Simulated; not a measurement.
# LaCuSO: the cost of one run

Program: an electronic-structure code. Level of theory: DFT PBE+U, PAW, plane waves, scalar-relativistic; U − J = 4.2 eV on Cu d. These are calculated values, not measurements.

## 1. Starting point

It takes space group P4/nmm (No. 129, tetragonal). Conventional cell: a = 3.996 Å, b = 3.996 Å, c = 8.517 Å, α = 90.00°, β = 90.00°, γ = 90.00°. Around O (site symmetry -4m2) lie 4 La at 2.36 Å. Around S (site symmetry 4mm) lie 4 Cu at 2.42 Å. La (site symmetry 4mm) is surrounded by 4 O at 2.36 Å. Cu (site symmetry -4m2) is surrounded by 4 S at 2.42 Å.

As a file:

```
CELL_PARAMETERS angstrom
3.99625 0.00000 0.00000
0.00000 3.99625 0.00000
0.00000 0.00000 8.51743
ATOMIC_POSITIONS crystal
O 0.50000 0.50000 0.00000
O 0.00000 0.00000 0.00000
S 0.50000 0.00000 0.66100
S 0.00000 0.50000 0.33900
La 0.50000 0.00000 0.14780
La 0.00000 0.50000 0.85220
Cu 0.50000 0.50000 0.50000
Cu 0.00000 0.00000 0.50000
```

Atoms are counted from 1 in the order of input.yaml (Cu8 and so on).

First come: parallel moments, plain SCF; opposed moments +-, plain SCF; no spin polarisation; spin on, no moments given (the program may seed its own), plain SCF. Further starts follow from what these give.

“Plain SCF” means no search for lower states. Ends within 0.2 meV/atom and 0.1 μB count as one state.

Site moments are integrals over atomic spheres and don't add up to the total.

## 2. Parallel moments, plain SCF

The input, input.yaml:

```yaml
crystal:
  lattice:
    - [3.99625, 0.0, 0.0]
    - [0.0, 3.99625, 0.0]
    - [0.0, 0.0, 8.51743]
  atoms:
    - { symbol: O, position: [0.5, 0.5, 0.0] }
    - { symbol: O, position: [0.0, 0.0, 0.0] }
    - { symbol: S, position: [0.5, 0.0, 0.661] }
    - { symbol: S, position: [0.0, 0.5, 0.339] }
    - { symbol: La, position: [0.5, 0.0, 0.1478] }
    - { symbol: La, position: [0.0, 0.5, 0.8522] }
    - { symbol: Cu, position: [0.5, 0.5, 0.5], spin: 1.0 }
    - { symbol: Cu, position: [0.0, 0.0, 0.5], spin: 1.0 }
magnetization:
  spin_polarized: true
hamiltonian:
  xc: pbe
  pseudopotentials: { kind: paw }
  hubbard: { sites: [{ species: Cu, l: d, u_eff: 4.2 }] }
basis:
  ecutwfc: 420
kpoints:
  mp_grid: { grid: [5, 5, 3] }
scf:
  occupations: { method: fermi_dirac, width: 0.05 }
  lower_state_search: "off"
output:
  forces: true
  stress: true
```

Q: Estimate wall time and peak memory on 2 threads of an Arm CPU, shared host.

About 14 s, with a peak of 0.61 GiB.
